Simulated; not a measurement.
Polymorphs of SiNi3

The calculation used DFT PBE, scalar-relativistic, plane waves, PAW. All cells share a 420 eV cutoff and Γ-centred k meshes spaced at most about 0.3 Å⁻¹ (about 0.25 or finer for metals, 2π included). No spin polarisation.

Formation energies are uncorrected and refer to the elements' standard structures at the same level.

These are static total energies at zero pressure. The comparison covers the computed candidates alone. A magnetic state wasn't ruled out in cells without spin, among them Pm-3m, Fm-3m, P6/mmm.

Invented guesses and database cells were relaxed alike, and ends that match in structure were merged. ΔE counts from the first row. Coordination counts Ni atoms around Si (those within 1.25 times the shortest such distance or 1.15 times the sum of covalent radii; a plus sign parts nearer from farther groups). The ends were matched against large subsets of the Crystallography Open Database and the Materials Project, so a missing match doesn't prove that a structure is unreported.

```
#                reached from           type and space group  atoms  Å³/atom  coordination  ΔE (meV/atom)  gap on mesh (eV)  in databases                               checks
1  a cell as deposited in COD  Cu3Au (L1_2), Pm-3m (No. 221)      4     10.8         Si 12              0              0.00           COD  no imaginary mode on a 2×2×2 q mesh
2    BiF3 (D0_3) type (Fm-3m)   BiF3 (D0_3), Fm-3m (No. 225)      4     10.9        Si 8+6             87              0.00      no match                                    -
3                 random cell                Im-3m (No. 229)      4     12.7          Si 6            729              0.00      no match                                    -
4                 random cell                P-6m2 (No. 187)      4     13.9          Si 5            805              0.00      no match                                    -
5          Li3N type (P6/mmm)    anti-Li3N, P6/mmm (No. 191)      4     15.2          Si 8            824              0.00      no match                                    -
6                 random cell                 R-3m (No. 166)      4     17.7          Si 6            990              0.00      no match                                    -
```

The lowest: Space group Pm-3m (No. 221), cubic, a = 3.506 Å. Si is surrounded by 12 Ni at 2.48 Å; around Ni lie 4 Si at 2.48 Å and 8 Ni at 2.48 Å. Its energy over the elements is −0.46 eV/atom. It is a structure that the Crystallography Open Database (COD) lists.

```xyz
4
Lattice="3.5063 0.0000 0.0000 0.0000 3.5063 0.0000 0.0000 0.0000 3.5063" Properties=species:S:1:pos:R:3 pbc="T T T"
Si    0.0000    0.0000    0.0000
Ni    0.0000    1.7532    1.7532
Ni    1.7532    0.0000    1.7532
Ni    1.7532    1.7532    0.0000
```

The second: Space group Fm-3m (No. 225), cubic, a = 5.581 Å. Si has 8 Ni at 2.42 Å and 6 Ni at 2.79 Å; Ni on a site of symmetry m-3m is surrounded by 8 Ni at 2.42 Å and 6 Si at 2.79 Å; around Ni on a site of symmetry -43m lie 4 Ni at 2.42 Å, 4 Si at 2.42 Å and 6 Ni at 2.79 Å. Counting Ni atoms around Si, the first has Si 12 and the second has Si 8+6. Shaken at random and relaxed again, row 1 came back. Cells without such a test can be saddle points.

```
CELL_PARAMETERS angstrom
0.00000 2.79072 2.79072
2.79072 0.00000 2.79072
2.79072 2.79072 0.00000
ATOMIC_POSITIONS crystal
Si 0.00000 0.00000 0.00000
Ni 0.50000 0.50000 0.50000
Ni 0.25000 0.25000 0.25000
Ni 0.75000 0.75000 0.75000
```

Some candidate types were left out of the draw beforehand, so a known form may be missing.
